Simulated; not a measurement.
# Relaxing zirconium (hcp)

These are results of DFT, PBE, plane waves (420 eV) with PAW, scalar-relativistic, not measurements.

k-point mesh 11×11×6, Fermi-Dirac smearing 0.1 eV, no spin polarisation. Cell and atoms relax.

Starting structure:

```yaml
crystal:
  lattice:
    - [3.2319982225, 0.0, 0.0]
    - [-1.6159991112, 2.7989925656, 0.0]
    - [0.0, 0.0, 5.147]
  atoms:
    - { symbol: Zr, position: [0.3333333333, 0.6666666667, 0.25] }
    - { symbol: Zr, position: [0.6666666667, 0.3333333333, 0.75] }
hamiltonian:
  xc: pbe
  pseudopotentials:
    kind: paw
    paw:
      Zr: "pseudopotentials/Zr.paw"
basis:
  ecutwfc: 420
  fft_grid_basis: typed
kpoints:
  mp_grid: { grid: [11, 11, 6], shift: [0, 0, 0] }
magnetization:
  spin_polarized: false
scf:
  occupations: { method: fermi_dirac, width: 0.1 }
relax:
  max_steps: 60
  f_tol: 0.01
  cell: {}
```

Task: What cell does the relaxation end in?

Result: P6_3/mmc with a = 3.232 Å, c = 5.174 Å (c/a = 1.601); 23.40 Å³ per atom against 23.28 at the start (0.5 %).

Task: How much energy does the relaxation gain?

Result: 0.3 meV per atom.

Path of the relaxation (the plane waves are chosen anew near the end, which can shift the energy a little):

| step | E − E(final) (meV/atom) | V (Å³/atom) | P (GPa) | max force (eV/Å) |
| --- | --- | --- | --- | --- |
| 0 | 0.34 | 23.281 | 0.51 | 0.000 |
| 1 | 0.30 | 23.549 | -0.58 | 0.000 |
| 2 | 0.02 | 23.410 | -0.03 | 0.000 |
| 3 | 0.01 | 23.402 | 0.00 | 0.000 |
| 4 | 0.00 | 23.402 | 0.00 | 0.000 |

The PBE relaxation behind this (2 atoms in its input) needed 13 s of wall time on one thread (processor not recorded). The program was a development build.
